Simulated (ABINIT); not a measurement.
Wanted: the native input for an ABINIT 10.8.3 (patched build) run.

- Task: relaxation of cell and atoms
- Functional: LDA
- Potentials or basis: JTH PAW LDA v2.0
- Cutoff: 544 eV
- k mesh: 11 × 11 × 11
- Occupations: fermi-dirac, width 0.05 eV
- Spin: no spin polarisation
- Cell freedom (optcell): 2
- Cutoff smearing ecutsm (Ha): 0.5
- Optimiser (ionmov): 2
- Force stop (Ha/bohr): 0.0005
- Fine-grid cutoff: 1088.46 eV

The system is PtAu.

```xyz
2
Lattice="1.4096 0.8139 4.7534 -1.4096 0.8139 4.7534 0.0000 -1.6277 4.7534" Properties=species:S:1:pos:R:3 pbc="T T T"
Au    0.0000    0.0000    0.0000
Pt    0.0000    0.0000    7.1301
```

The cell comes from a database or a generator and needn't be the stable form of this composition.

One way to write it, as run:

run.abi

```
# Pseudopotentials
pp_dirpath "./"
pseudos "Au.LDA_PW-JTH.xml, Pt.LDA_PW-JTH.xml"

# Structure
acell 3*1.0 Angstrom
rprim
     1.4096478130     0.8138605443     4.7534057247
    -1.4096478130     0.8138605443     4.7534057247
     0.0000000000    -1.6277210886     4.7534057247
ntypat 2
znucl 79 78
natom 2
typat 1 2
xred
     0.0000000000     0.0000000000     0.0000000000
     0.5000000000     0.5000000000     0.5000000000
chkprim 0
chksymtnons 0
tolsym 1.0e-6

# Plane-wave basis
ecut 20.0
pawecutdg 40.0
pawovlp -1

# k points
kptopt 1
ngkpt 11 11 11
nshiftk 1
shiftk 0.0 0.0 0.0

# Exchange and correlation
ixc 7

# Bands and occupations
nband 15
occopt 3
tsmear 0.00183747

# SCF cycle
nstep 100
tolvrs 1.0e-9

# Output
iomode 3
prtwf 0
prtden 0
prteig 0
prtebands 0
enunit 2

# Relaxation
ionmov 2
ntime 60
tolmxf 0.0005
optcell 2
dilatmx 1.08
ecutsm 0.5
```

Potentials or basis: JTH PAW LDA v2.0.

Launch:

```bash
$ abinit run.abi > log 2>&1
```

Results of the run:

| Quantity | Value |
| --- | --- |
| Relaxed volume | 15.61 Å³/atom |
| Relaxed cell | a = 4.884 Å, b = 4.884 Å, c = 4.884 Å, α = 33.28°, β = 33.28°, γ = 33.28° |
| Space group after relaxing (to 0.05 Å) | R-3m (No. 166) |
| Energy gained by relaxing | 26.6 meV/atom |
| Ionic steps | 5 |
| Pressure after relaxing | 0.1 GPa |
| Band gap on the k mesh | none (metal or under the smearing width) |
| Valence electrons inside the program's atomic spheres | Au 9.60; Pt 8.59 |

Run time: 18 min on 1 thread of Intel(R) Xeon(R) 6975P-C (Granite Rapids), on a shared host, peak memory 0.28 GiB.
